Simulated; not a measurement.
The cell is COD entry 1537612, as deposited and not checked against the literature; nothing was relaxed. It differs from other determinations. The listed cell was then made from it by scaling, straining or moving an atom.

An input for YSb: DFT, PBE, all-electron LAPW, scalar-relativistic.

Command: `dft run input.yaml --threads 1 --pin off --max-ram 2048MiB --backend cpu --events-out ev --progress --plain --runs-dir out` The run took 35 s on 1 thread of Arm Neoverse V2, with other jobs on the host, peak memory 0.59 GiB.

```yaml
crystal:
  lattice:
    - [0.1238, 3.1569, 3.1569]
    - [3.1569, 0.1238, 3.1569]
    - [3.1569, 3.1569, 0.1238]
  atoms:
    - { symbol: "Y", position: [0.5, 0.5, 0.5] }
    - { symbol: Sb, position: [0.0, 0.0, 0.0] }
kpoints:
  mp_grid: { grid: [11, 11, 11] }
scf:
  occupations: { method: fermi_dirac, width: 0.03 }
hamiltonian:
  xc: pbe
  pseudopotentials: { kind: all_electron, lapw: { basis_error: 0.001 } }
output:
  forces: true
  stress: true
  eigenvalues: true
```

The results part of the log:

```
SCF 1 converged in 9 iterations: F = -268489.849588 eV  dr2 = 4.28e-8
SCF converged after 9 iterations
Free energy (F): -268489.849588 eV
Harris-Foulkes:  -268489.849588 eV  (|F-HF|=6.52e-9)
Internal energy: -268489.848610 eV  (E = F + TS)
E sigma→0 (E₀):  -268489.849099 eV
Entropy (-TS):   -0.000978 eV (-0.489 meV/atom)
Fermi energy:    12.248925 eV
--- Per-component energies (eV) ---
  E_band       = -3933.733786
  E_kinetic    = 280873.309465
  E_xc         = -7630.150923
  E_electrostatic = -541733.007153  (all electrons and nuclei)
  E_smearing   = -0.000978  (= −TS)
  E_closure    = 0.000000  (closes the sum)
  E_atoms      = -268478.796381  (free atoms, spherical and without spin; not in F)
  Σ components = -268489.849588   (vs F -268489.849588, Δ=0.00e0)
  Basis errors (estimates in eV, not in F): energy 3.1e-4 per atom: plane waves 2.7e-4 (1.5e-4 summed), levels above the bands 3.7e-60, relativity 2.8e-8, radial functions 3.6e-5, core shells 2.3e-7; eigenvalues (radial functions only) 1.5e-6; not estimated: angular momenta, meshes, grids; target (lapw.basis_error) 1.0e-3; muffin-tin radii Y 1.511 Å, Sb 1.585 Å
--- Forces (eV/Å), atoms counted from 1 ---
  atom   1  Y      0.00000000     0.00000000     0.00000000
  atom   2  Sb     0.00000000    -0.00000000     0.00000000
  max |Σ_I F_I| component: 1.97e-31 eV/Å
--- Stress (GPa, compression-positive) ---
        0.435416      -0.988594      -0.988594
       -0.988594       0.435416      -0.988594
       -0.988594      -0.988594       0.435416
  P = ⅓ Tr σ = 0.4354 GPa (4.354 kbar)
--- Band table (eV; the first three rows and the last of 146) ---
  k-point 0: bands = ["-269.1832", "-269.1832", "-269.1828", "-133.7954", "-133.7954", "-133.7953", "-133.7845", "-133.7845", "-130.9733", "-83.9421", "-83.9421", "-83.9409", "-30.6823", "-15.7901", "-15.7901", "-15.7587", "-15.7576", "-15.7576", "-10.6497", "-10.6428", "-10.6428", "2.3500", "12.6155", "13.0003", "13.0950", "13.0950", "13.4279", "13.4279", "13.9176", "13.9176"]
  k-point 1: bands = ["-269.1832", "-269.1832", "-269.1828", "-133.7954", "-133.7954", "-133.7953", "-133.7845", "-133.7845", "-130.9733", "-83.9421", "-83.9421", "-83.9409", "-30.6819", "-15.7908", "-15.7906", "-15.7585", "-15.7576", "-15.7574", "-10.6525", "-10.6475", "-10.6426", "2.4386", "12.0469", "12.1888", "12.4747", "13.2150", "13.5530", "13.7390", "14.5160", "14.6423"]
  k-point 2: bands = ["-269.1832", "-269.1832", "-269.1828", "-133.7954", "-133.7954", "-133.7953", "-133.7845", "-133.7845", "-130.9733", "-83.9421", "-83.9421", "-83.9409", "-30.6807", "-15.7925", "-15.7919", "-15.7578", "-15.7576", "-15.7566", "-10.6745", "-10.6454", "-10.6420", "2.6923", "10.8739", "11.3883", "11.7361", "13.5094", "13.8414", "13.8874", "15.5963", "15.7575"]
  k-point 145: bands = ["-269.1832", "-269.1832", "-269.1828", "-133.7954", "-133.7954", "-133.7953", "-133.7845", "-133.7845", "-130.9733", "-83.9421", "-83.9421", "-83.9409", "-30.6784", "-15.7961", "-15.7954", "-15.7574", "-15.7556", "-15.7553", "-10.7341", "-10.6412", "-10.6346", "3.6686", "8.0519", "10.5659", "10.6946", "14.8278", "14.9471", "15.0776", "16.2592", "17.8687"]
```
